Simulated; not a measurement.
**NaHg$_{2}$: what symmetry allows forces and stress to be**

```
CELL_PARAMETERS angstrom
5.02166 0.00000 0.00000
-2.51083 4.34888 0.00000
0.00000 0.00000 2.93495
ATOMIC_POSITIONS crystal
Na 0.00000 0.00000 0.95938
Hg 0.33333 0.66667 0.47563
Hg 0.66667 0.33333 0.56499
```

The calculation used DFT PBE, scalar-relativistic, plane waves, PAW.

Settings: cutoff 420 eV, Γ-centred mesh 9×9×12 on the computed 3-atom cell, Gaussian smearing of 0.10 eV; no spin polarisation.

This distorted cell has space group P3m1, with 6 operations.

**Question.** Without a calculation: in which directions can each atom feel a force?

**Answer.** A force must be left unchanged by every operation that keeps its atom in place, so it lies in the space that those operations leave fixed. Atoms that the group maps onto each other feel forces of one size.
```
atom site symmetry operations at the site equivalent to atom allowed force (Cartesian)
 Na1            3m.                       6                   1   along (0.00, 0.00, 1.00)
 Hg2            3m.                       6                   2   along (0.00, 0.00, 1.00)
 Hg3            3m.                       6                   3   along (0.00, 0.00, 1.00)
```

That leaves 3 independent force components of 9, tied by 1 condition that the forces sum to zero, so 2 remain. A relaxation in this cell that keeps the symmetry moves the atoms in these directions alone.

**Question.** And the stress tensor?

**Answer.** It must be invariant under the point group, which leaves 2 independent components: yz, xz, xy vanish; xx = yy.

**Question.** Do the computed values obey this?

**Answer.** Yes. Forces (eV/Å):
```
Na1  0.000  0.000  0.172
Hg2  0.000  0.000 -0.014
Hg3  0.000  0.000 -0.158
```

Stress (GPa, compression positive, xx yy zz yz xz xy): 5.77 5.77 9.77 0.00 0.00 0.00. The program imposes the same operations on density, forces and stress, so this confirms the analysis and is no independent test of the calculation.

Spin–orbit coupling is left out, which can shift energies with elements as heavy as these.

Cost: the PBE single point behind this (3 atoms in its input) needed 14 s of wall time on one thread (processor not recorded). The program was a development build.
